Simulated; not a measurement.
Computed with an electronic-structure code, DFT PBE, scalar-relativistic, plane waves, PAW. Settings: cutoff 420 eV, Γ-centred meshes spaced at most about 0.3 Å⁻¹, and about 0.25 Å⁻¹ or finer for metals (2π included), Gaussian smearing. No spin polarisation.

These are static total energies at zero pressure.

Question: Which of these relaxed structures of AlGaAs2 is the lowest in energy?
A.

```xyz
8
Lattice="3.8916 0.0000 0.0000 0.0000 4.9967 0.0000 -3.4121 0.0000 10.6576" Properties=species:S:1:pos:R:3 pbc="T T T"
Al   -2.3435    1.2540    8.2756
Al   -0.6375    3.7428    2.9467
Ga    0.6788    3.9685    9.0734
Ga    2.3848    1.0283    3.7446
As   -0.3525    2.4097    7.1778
As    1.3535    2.5870    1.8490
As   -1.2799    2.6632   10.1149
As    0.4261    2.3335    4.7861
```

B.

```xyz
4
Lattice="4.6911 0.0000 0.0000 -2.3455 4.0626 0.0000 0.0000 0.0000 5.0788" Properties=species:S:1:pos:R:3 pbc="T T T"
Al    0.0000    0.0000    4.8802
Ga    0.0000    0.0000    2.3376
As    0.0000    2.7084    0.8204
As    2.3455    1.3542    0.8204
```

C.

```xyz
4
Lattice="4.8382 0.0000 0.0000 0.0000 4.8382 0.0000 0.0000 0.0000 5.2109" Properties=species:S:1:pos:R:3 pbc="T T T"
Al    2.4191    2.4191    2.6054
Ga    2.4191    2.4191    0.0000
As    2.4191    0.0000    2.6054
As    0.0000    2.4191    2.6054
```

Answer: A. The next of these, B, lies 0.30 eV/atom higher. Forms: A Pc; B P6mm; C P4/mmm. Counting As atoms around Al and Ga (those within 1.25 times the shortest such distance or 1.15 times the sum of covalent radii, 1.27 where that leaves under three; the shortest distance is added where it exceeds 1.18 times the sum of covalent radii): A has Al 3, Ga 3; B has Al 6 from 2.9 Å, Ga 6 from 3.1 Å; C has Al 4, Ga 8 from 3.6 Å. A holds As–As pairs (shortest 2.52 Å) (bonds between like non-metal atoms; other contacts aren't counted). Origin: A, invented, then shaken at random and relaxed again; B and C, invented. Shaken at random and relaxed again, C falls into A, 0.53 eV/atom lower, so it is a saddle point or a shallow minimum. The lowest form computed isn't among them: it has Al and Ga ordered on zinc blende sites, space group R3m (No. 160), 23.6 Å³/atom, is reached from a Materials Project cell and lies 0.44 eV/atom below the best shown.

Cells without such a test can be saddle points. Some structure types and database cells were kept out of the candidates from the start, so a known form may be missing.
